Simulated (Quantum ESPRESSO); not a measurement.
# LaSb (Fm-3m) in Quantum ESPRESSO: notebook

Aim: see how the results for LaSb move with the level of theory and the settings. Levels: LDA, PBE, PBEsol. Tasks: phonons.

Program: Quantum ESPRESSO 7.5. These are calculated values, not measurements. Logs are shortened: lines on timing, memory, paths and dates and some standing lists are left out, and cuts for length are marked.

## 1. The crystal as given

Symmetry: Fm-3m, No. 225, cubic system. The conventional cell has a = 6.490 Å, b = 6.490 Å, c = 6.490 Å, α = 90.00°, β = 90.00°, γ = 90.00°. Around La (site symmetry m-3m) lie 6 Sb at 3.25 Å. Sb (site symmetry m-3m) is surrounded by 6 La at 3.25 Å.

## 2. Phonons, LDA

Input file pw.in:

```
&CONTROL
  calculation = 'scf'
  prefix = 'pwscf'
  outdir = './tmp'
  pseudo_dir = './pseudo'
  tprnfor = .true.
  tstress = .true.
  disk_io = 'low'
/
&SYSTEM
  ibrav = 0
  nat = 2
  ntyp = 2
  ecutwfc = 45
  ecutrho = 360
  nbnd = 20
  occupations = 'smearing'
  smearing = 'mv'
  degauss = 0.01469973
/
&ELECTRONS
  conv_thr = 4d-10
  electron_maxstep = 120
  mixing_beta = 0.5
/
ATOMIC_SPECIES
La   138.9055 la_lda_v1.uspp.F.UPF
Sb   121.7600 sb_lda_v1.4.uspp.F.UPF
CELL_PARAMETERS angstrom
   0.0000000000    3.2450000000    3.2450000000
   3.2450000000    0.0000000000    3.2450000000
   3.2450000000    3.2450000000    0.0000000000
ATOMIC_POSITIONS crystal
La     0.0000000000    0.0000000000    0.0000000000
Sb     0.5000000000    0.5000000000    0.5000000000
K_POINTS automatic
7 7 7 0 0 0
```

Input file relax.in:

```
&CONTROL
  calculation = 'vc-relax'
  prefix = 'pwscf'
  outdir = './tmp'
  pseudo_dir = './pseudo'
  tprnfor = .true.
  tstress = .true.
  disk_io = 'low'
  nstep = 40
  forc_conv_thr = 0.0001
  etot_conv_thr = 1d-06
/
&SYSTEM
  ibrav = 0
  nat = 2
  ntyp = 2
  ecutwfc = 45
  ecutrho = 360
  nbnd = 20
  occupations = 'smearing'
  smearing = 'mv'
  degauss = 0.01469973
/
&ELECTRONS
  conv_thr = 4d-10
  electron_maxstep = 120
  mixing_beta = 0.5
/
&IONS
  ion_dynamics = 'bfgs'
/
&CELL
  cell_dynamics = 'bfgs'
  press = 0
  press_conv_thr = 0.2
/
ATOMIC_SPECIES
La   138.9055 la_lda_v1.uspp.F.UPF
Sb   121.7600 sb_lda_v1.4.uspp.F.UPF
CELL_PARAMETERS angstrom
   0.0000000000    3.2450000000    3.2450000000
   3.2450000000    0.0000000000    3.2450000000
   3.2450000000    3.2450000000    0.0000000000
ATOMIC_POSITIONS crystal
La     0.0000000000    0.0000000000    0.0000000000
Sb     0.5000000000    0.5000000000    0.5000000000
K_POINTS automatic
7 7 7 0 0 0
```

Input file scf2.in:

```
&CONTROL
  calculation = 'scf'
  prefix = 'pwscf'
  outdir = './tmp'
  pseudo_dir = './pseudo'
  tprnfor = .true.
  tstress = .true.
  disk_io = 'low'
/
&SYSTEM
  ibrav = 0
  nat = 2
  ntyp = 2
  ecutwfc = 45
  ecutrho = 360
  nbnd = 20
  occupations = 'smearing'
  smearing = 'mv'
  degauss = 0.01469973
/
&ELECTRONS
  conv_thr = 1d-13
  electron_maxstep = 120
  mixing_beta = 0.5
  startingpot = 'file'
  startingwfc = 'file'
/
ATOMIC_SPECIES
La   138.9055 la_lda_v1.uspp.F.UPF
Sb   121.7600 sb_lda_v1.4.uspp.F.UPF
CELL_PARAMETERS angstrom
   0.0000000000    3.1992204907    3.1992204907
   3.1992204907    0.0000000000    3.1992204907
   3.1992204907    3.1992204907    0.0000000000
ATOMIC_POSITIONS crystal
La     0.0000000000    0.0000000000    0.0000000000
Sb     0.5000000000    0.5000000000    0.5000000000
K_POINTS automatic
7 7 7 0 0 0
```

Input file ph.in:

```
phonons of LaSb
&INPUTPH
  prefix = 'pwscf'
  outdir = './tmp'
  tr2_ph = 1d-18
  fildyn = 'dyn'
  niter_ph = 90
  alpha_mix(1) = 0.4
/
0.0000000000 0.0000000000 0.0000000000
```

Input file dynmat.in:

```
&INPUT
  fildyn = 'dyn'
  asr = 'crystal'
  filout = 'dynmat.disp'
  fileig = 'dynmat.eig'
/
```

Potentials or basis: GBRV 1.5 LDA.

Started as:

```
> OMP_NUM_THREADS=1 mpirun -n 4 pw.x -nk 4 -in pw.in > pw.out
> OMP_NUM_THREADS=1 mpirun -n 4 pw.x -nk 4 -in relax.in > relax.out
> OMP_NUM_THREADS=1 mpirun -n 4 pw.x -nk 4 -in scf2.in > scf2.out
> OMP_NUM_THREADS=1 mpirun -n 4 ph.x -nk 4 -in ph.in > ph.out
> OMP_NUM_THREADS=1 mpirun -n 1 dynmat.x -in dynmat.in > dynmat.out
```

pw.out:

```text
This program is part of the open-source Quantum ESPRESSO suite
     for quantum simulation of materials; please cite
[... 6 lines left out ...]
     using ibrav=0 with symmetry is DISCOURAGED, use correct ibrav instead

     K-points division:     npool     =       4
     Subspace diagonalization in iterative solution of the eigenvalue problem:
     a serial algorithm will be used

     G-vector sticks info
     --------------------
     sticks:   dense  smooth     PW     G-vecs:    dense   smooth      PW
     Sum        1879     931    283                53377    18883    3119

     Using Slab Decomposition

     bravais-lattice index     =            0
     lattice parameter (alat)  =       8.6722  a.u.
     unit-cell volume          =     461.1802 (a.u.)^3
     number of atoms/cell      =            2
     number of atomic types    =            2
     number of electrons       =        26.00
     number of Kohn-Sham states=           20
     kinetic-energy cutoff     =      45.0000  Ry
     charge density cutoff     =     360.0000  Ry
     scf convergence threshold =      4.0E-10
     mixing beta               =       0.5000
     number of iterations used =            8  plain     mixing
     Exchange-correlation=  SLA  PZ   NOGX NOGC
                           (   1   1   0   0   0   0   0)

     celldm(1)=   8.672186  celldm(2)=   0.000000  celldm(3)=   0.000000
     celldm(4)=   0.000000  celldm(5)=   0.000000  celldm(6)=   0.000000

     crystal axes: (cart. coord. in units of alat)
               a(1) = (   0.000000   0.707107   0.707107 )
               a(2) = (   0.707107   0.000000   0.707107 )
               a(3) = (   0.707107   0.707107   0.000000 )

     reciprocal axes: (cart. coord. in units 2 pi/alat)
               b(1) = ( -0.707107  0.707107  0.707107 )
               b(2) = (  0.707107 -0.707107  0.707107 )
               b(3) = (  0.707107  0.707107 -0.707107 )

     PseudoPot. # 1 for La read from file:
     la_lda_v1.uspp.F.UPF
     Pseudo is Ultrasoft + core correction, Zval = 11.0
     Generated by new atomic code, or converted to UPF format
     Using radial grid of  995 points,  8 beta functions with:
                l(1) =   0
                l(2) =   0
                l(3) =   1
                l(4) =   1
                l(5) =   2
                l(6) =   2
                l(7) =   3
                l(8) =   3
     Q(r) pseudized with  8 coefficients,  rinner =    1.700   1.700   1.700
                                                       1.700   1.700   1.700
                                                       1.700

     PseudoPot. # 2 for Sb read from file:
     sb_lda_v1.4.uspp.F.UPF
     Pseudo is Ultrasoft + core correction, Zval = 15.0
     Generated by new atomic code, or converted to UPF format
     Using radial grid of  891 points,  6 beta functions with:
                l(1) =   0
                l(2) =   0
                l(3) =   1
                l(4) =   1
                l(5) =   2
                l(6) =   2
     Q(r) pseudized with  8 coefficients,  rinner =    1.350   1.350   1.350
                                                       1.350   1.350

     atomic species   valence    mass     pseudopotential
     La               11.00   138.90550     La( 1.00)
     Sb               15.00   121.76000     Sb( 1.00)

     48 Sym. Ops., with inversion, found

   Cartesian axes

     site n.     atom                  positions (alat units)
         1        La     tau(   1) = (   0.0000000   0.0000000   0.0000000  )
         2        Sb     tau(   2) = (   0.7071068   0.7071068   0.7071068  )

     number of k points=    20  Marzari-Vanderbilt smearing, width (Ry)=  0.0147
                       cart. coord. in units 2pi/alat
        k(    1) = (   0.0000000   0.0000000   0.0000000), wk =   0.0058309
        k(    2) = (   0.1010153   0.1010153  -0.1010153), wk =   0.0466472
        k(    3) = (   0.2020305   0.2020305  -0.2020305), wk =   0.0466472
        k(    4) = (   0.3030458   0.3030458  -0.3030458), wk =   0.0466472
        k(    5) = (   0.2020305  -0.0000000   0.0000000), wk =   0.0349854
        k(    6) = (   0.3030458   0.1010153  -0.1010153), wk =   0.1399417
[... 12 lines left out ...]
        k(   19) = (  -0.1010153  -0.5050763   0.7071068), wk =   0.1399417
        k(   20) = (   0.0000000  -0.4040610   0.6060915), wk =   0.1399417

     Dense  grid:    53377 G-vectors     FFT dimensions: (  54,  54,  54)

     Smooth grid:    18883 G-vectors     FFT dimensions: (  40,  40,  40)

     Check: negative core charge=   -0.000002

     Initial potential from superposition of free atoms

     starting charge      24.9713, renormalised to      26.0000

     negative rho (up, down):  8.789E-02 0.000E+00
     Starting wfcs are   29 randomized atomic wfcs

     Self-consistent Calculation

     iteration #  1     ecut=    45.00 Ry     beta= 0.50
     Davidson diagonalization with overlap
     ethr =  1.00E-02,  avg # of iterations =  2.0

     negative rho (up, down):  7.551E-02 0.000E+00

     total energy              =    -286.87644164 Ry
     estimated scf accuracy    <       0.42208907 Ry

     iteration #  2     ecut=    45.00 Ry     beta= 0.50
     Davidson diagonalization with overlap
     ethr =  1.62E-03,  avg # of iterations =  2.0

     negative rho (up, down):  6.968E-02 0.000E+00

     total energy              =    -286.96239005 Ry
     estimated scf accuracy    <       0.02505755 Ry

     iteration #  3     ecut=    45.00 Ry     beta= 0.50
     Davidson diagonalization with overlap
     ethr =  9.64E-05,  avg # of iterations =  6.1
     Minimization algorithm failed to find Fermi energy: reverting to bisection
     Possible cause: smearing is larger than the electronic band-gap.

     negative rho (up, down):  6.531E-02 0.000E+00

     total energy              =    -286.96563656 Ry
     estimated scf accuracy    <       0.00194454 Ry

     iteration #  4     ecut=    45.00 Ry     beta= 0.50
     Davidson diagonalization with overlap
     ethr =  7.48E-06,  avg # of iterations =  4.8

     negative rho (up, down):  6.266E-02 0.000E+00

     total energy              =    -286.96572565 Ry
     estimated scf accuracy    <       0.00028306 Ry

     iteration #  5     ecut=    45.00 Ry     beta= 0.50
     Davidson diagonalization with overlap
     ethr =  1.09E-06,  avg # of iterations =  6.3
[... 42 lines left out ...]
     iteration # 10     ecut=    45.00 Ry     beta= 0.50
     Davidson diagonalization with overlap
     ethr =  2.96E-11,  avg # of iterations =  4.2

     negative rho (up, down):  6.301E-02 0.000E+00

     total energy              =    -286.96577980 Ry
     estimated scf accuracy    <          8.9E-10 Ry

     iteration # 11     ecut=    45.00 Ry     beta= 0.50
     Davidson diagonalization with overlap
     ethr =  3.41E-12,  avg # of iterations =  3.8

     negative rho (up, down):  6.301E-02 0.000E+00

     End of self-consistent calculation

          k = 0.0000 0.0000 0.0000 (  2397 PWs)   bands (ev):

   -23.0539 -17.9878 -17.9878 -17.9588 -17.9588 -17.9588  -6.5769  -6.5769
    -6.5769   0.5416   9.7810   9.7810   9.7810  10.8088  10.8088  10.8088
    11.5505  11.5505  11.5854  11.9702

          k = 0.1010 0.1010-0.1010 (  2340 PWs)   bands (ev):

   -23.0505 -17.9880 -17.9880 -17.9586 -17.9584 -17.9584  -6.6458  -6.5778
    -6.5778   0.7554   8.7930   9.1827   9.1827  10.9000  11.0398  11.0398
    11.7472  11.7605  11.7608  11.9748

          k = 0.2020 0.2020-0.2020 (  2358 PWs)   bands (ev):

   -23.0428 -17.9889 -17.9889 -17.9584 -17.9577 -17.9577  -6.7930  -6.5798
    -6.5798   1.2770   7.3829   8.4081   8.4081  11.0687  11.4629  11.4629
    11.8521  11.8521  11.8927  11.9771

          k = 0.3030 0.3030-0.3030 (  2355 PWs)   bands (ev):

   -23.0366 -17.9897 -17.9897 -17.9581 -17.9571 -17.9571  -6.9041  -6.5814
    -6.5814   1.7665   6.4491   7.9751   7.9751  11.3828  11.6715  11.6715
    11.8763  11.8763  11.9399  11.9809

          k = 0.2020-0.0000 0.0000 (  2337 PWs)   bands (ev):

   -23.0495 -17.9884 -17.9874 -17.9589 -17.9581 -17.9581  -6.6336  -6.5951
    -6.5951   0.7993   8.3025   9.4309   9.4309  10.3599  11.3586  11.3586
    11.6160  11.7587  11.7800  12.0268

          k = 0.3030 0.1010-0.1010 (  2339 PWs)   bands (ev):

   -23.0436 -17.9884 -17.9876 -17.9588 -17.9575 -17.9574  -6.7414  -6.6076
    -6.5967   1.1422   7.5077   8.7006   8.9203  10.4809  11.5539  11.6068
    11.7733  11.8330  11.8709  11.9950

          k = 0.4041 0.2020-0.2020 (  2354 PWs)   bands (ev):

   -23.0372 -17.9886 -17.9881 -17.9583 -17.9572 -17.9569  -6.8556  -6.6087
    -6.6058   1.5598   6.8574   8.0760   8.3195  10.9674  11.6582  11.7070
    11.8448  11.8566  11.9285  11.9758

          k =-0.2020-0.4041 0.4041 (  2353 PWs)   bands (ev):

   -23.0351 -17.9895 -17.9877 -17.9579 -17.9572 -17.9569  -6.8892  -6.6276
    -6.5912   1.7283   6.5891   8.0160   8.0261  11.4204  11.6215  11.6670
    11.8502  11.8733  11.9402  11.9661

          k =-0.1010-0.3030 0.3030 (  2357 PWs)   bands (ev):

   -23.0390 -17.9897 -17.9875 -17.9581 -17.9574 -17.9574  -6.8237  -6.6353
    -6.5746   1.4808   6.9772   8.1003   8.3995  11.2483  11.4474  11.6854
    11.8076  11.8777  11.9172  11.9657

          k =-0.0000-0.2020 0.2020 (  2347 PWs)   bands (ev):

   -23.0458 -17.9891 -17.9876 -17.9585 -17.9580 -17.9578  -6.7138  -6.6152
    -6.5687   1.0442   7.8721   8.5495   8.9609  11.0727  11.1039  11.5418
    11.7234  11.8462  11.8560  11.9738

          k = 0.4041-0.0000 0.0000 (  2365 PWs)   bands (ev):

   -23.0407 -17.9868 -17.9864 -17.9593 -17.9569 -17.9569  -6.7426  -6.6368
    -6.6368   1.1510   7.3869   9.2244   9.2244   9.7186  11.7134  11.7391
    11.7391  11.7896  11.8885  12.1574

          k = 0.5051 0.1010-0.1010 (  2356 PWs)   bands (ev):

   -23.0364 -17.9871 -17.9842 -17.9592 -17.9564 -17.9563  -6.8022  -6.6624
    -6.6457   1.2834   7.4497   8.5461   8.9072  10.1112  11.7397  11.7557
    11.8114  11.8166  11.9226  12.0311

          k =-0.1010-0.5051 0.5051 (  2354 PWs)   bands (ev):

   -23.0338 -17.9882 -17.9837 -17.9584 -17.9566 -17.9562  -6.8200  -6.7119
    -6.6276   1.4687   7.3374   8.0939   8.4103  10.8248  11.6873  11.6993
    11.8196  11.8507  11.9356  11.9700

          k = 0.0000-0.4041 0.4041 (  2333 PWs)   bands (ev):

   -23.0350 -17.9894 -17.9851 -17.9576 -17.9573 -17.9567  -6.8146  -6.7156
    -6.5960   1.5729   6.9540   8.1043   8.2226  11.5091  11.5457  11.5788
    11.7875  11.8723  11.9322  11.9523

          k = 0.6061-0.0000 0.0000 (  2349 PWs)   bands (ev):

   -23.0348 -17.9864 -17.9809 -17.9596 -17.9558 -17.9558  -6.8146  -6.6708
    -6.6708   1.1311   7.8884   9.2750   9.2750   9.3376  11.7538  11.7823
    11.8239  11.8239  11.9305  12.2887

          k =-0.0000-0.6061 0.6061 (  2356 PWs)   bands (ev):

   -23.0337 -17.9869 -17.9806 -17.9593 -17.9559 -17.9557  -6.8095  -6.7066
    -6.6629   1.2071   8.0743   8.4199   8.9756   9.9892  11.7417  11.7627
    11.8253  11.8373  11.9347  12.0503

          k = 0.4041 0.2020 0.0000 (  2359 PWs)   bands (ev):

   -23.0386 -17.9885 -17.9863 -17.9587 -17.9571 -17.9569  -6.7903  -6.6609
    -6.6009   1.3620   7.1892   8.3825   8.5979  10.6999  11.6764  11.7094
    11.7617  11.8546  11.9121  11.9803

          k =-0.2020-0.4041 0.6061 (  2352 PWs)   bands (ev):

   -23.0346 -17.9888 -17.9849 -17.9580 -17.9572 -17.9563  -6.8329  -6.6846
    -6.6186   1.5378   7.0739   8.1096   8.2724  11.1514  11.5743  11.7309
    11.8086  11.8657  11.9339  11.9571

          k =-0.1010-0.5051 0.7071 (  2351 PWs)   bands (ev):

   -23.0340 -17.9875 -17.9819 -17.9589 -17.9564 -17.9557  -6.8008  -6.6982
    -6.6679   1.3075   7.7789   8.4022   8.4859  10.5194  11.6781  11.7810
    11.8084  11.8444  11.9325  11.9936

          k = 0.0000-0.4041 0.6061 (  2335 PWs)   bands (ev):

   -23.0332 -17.9883 -17.9821 -17.9580 -17.9572 -17.9557  -6.7626  -6.7598
    -6.6572   1.4229   7.6010   8.1345   8.3047  11.0921  11.4907  11.7763
    11.8054  11.8576  11.9346  11.9524

     the Fermi energy is     9.4739 ev

!    total energy              =    -286.96577980 Ry
     estimated scf accuracy    <          1.0E-11 Ry
     smearing contrib. (-TS)   =       0.00043152 Ry
     internal energy E=F+TS    =    -286.96621132 Ry

     The total energy is F=E-TS. E is the sum of the following terms:
     one-electron contribution =     -97.94261774 Ry
     hartree contribution      =      61.94755954 Ry
     xc contribution           =     -92.30163656 Ry
     ewald contribution        =    -158.66951655 Ry

     convergence has been achieved in  11 iterations

     negative rho (up, down):  6.301E-02 0.000E+00

     Forces acting on atoms (cartesian axes, Ry/au):

     atom    1 type  1   force =     0.00000000    0.00000000   -0.00000000
     atom    2 type  2   force =    -0.00000000   -0.00000000    0.00000000

     Total force =     0.000000     Total SCF correction =     0.000000

     Computing stress (Cartesian axis) and pressure

     negative rho (up, down):  6.301E-02 0.000E+00
          total   stress  (Ry/bohr**3)                   (kbar)     P=      -23.94
  -0.00016272   0.00000000   0.00000000          -23.94        0.00        0.00
   0.00000000  -0.00016272   0.00000000            0.00      -23.94        0.00
   0.00000000   0.00000000  -0.00016272            0.00        0.00      -23.94

=------------------------------------------------------------------------------=
   JOB DONE.
=------------------------------------------------------------------------------=
```

Run time: 3.1 min. Hardware: 4 MPI ranks of Arm Neoverse V2, shared host; peak memory 0.8 GiB.

Results:

* Free energy: -3904.3883 eV
* Relaxed volume: 32.74 Å³/atom
* Relaxed cell: a = 4.524 Å, b = 4.524 Å, c = 4.524 Å, α = 60.00°, β = 60.00°, γ = 60.00°
* Space group after relaxing (to 0.05 Å): Fm-3m (No. 225)
* Pressure after relaxing: 0.0 GPa
* Band gap on the k mesh: none (metal or under the smearing width)
* Highest phonon frequency at Γ: 122 cm⁻¹

The path:
```tsv
step	energy change (eV)	largest force (eV/Å)	pressure (GPa)	volume (Å³)
1	0.0000	0.0000	-2.39	68.34
2	-0.0108	0.0000	-1.75	67.51
3	-0.0201	0.0000	-0.72	66.28
4	-0.0219	0.0000	0.04	65.44
5	-0.0219	0.0000	0.00	65.49
```

Final structure:
```yaml
crystal:
  lattice:
    - [0.00000, 3.19922, 3.19922]
    - [3.19922, 0.00000, 3.19922]
    - [3.19922, 3.19922, 0.00000]
  atoms:
    - { symbol: La, position: [0.00000, 0.00000, 0.00000] }
    - { symbol: Sb, position: [0.50000, 0.50000, 0.50000] }
```

Levels at points of the mesh, in eV from the Fermi level:
| k point | band 11 | band 12 | band 13 | band 14 | band 15 | band 16 |
| --- | --- | --- | --- | --- | --- | --- |
| (0.00, 0.00, 0.00) | 0.33 | 0.33 | 0.33 | 1.33 | 1.33 | 1.33 |

Phonon frequencies in cm⁻¹ (negative: imaginary):
| q point | frequencies |
| --- | --- |
| (0.000, 0.000, 0.000) | -5 -5 -5 122 122 122 |

Optical modes at Γ, degenerate ones joined:
```csv
cm⁻¹,components,symmetry,active in
122,3,T1u,IR
```

The run has no spin-orbit coupling, so splittings on La, Sb are missing.

(Part 1 of 3 ends here.)
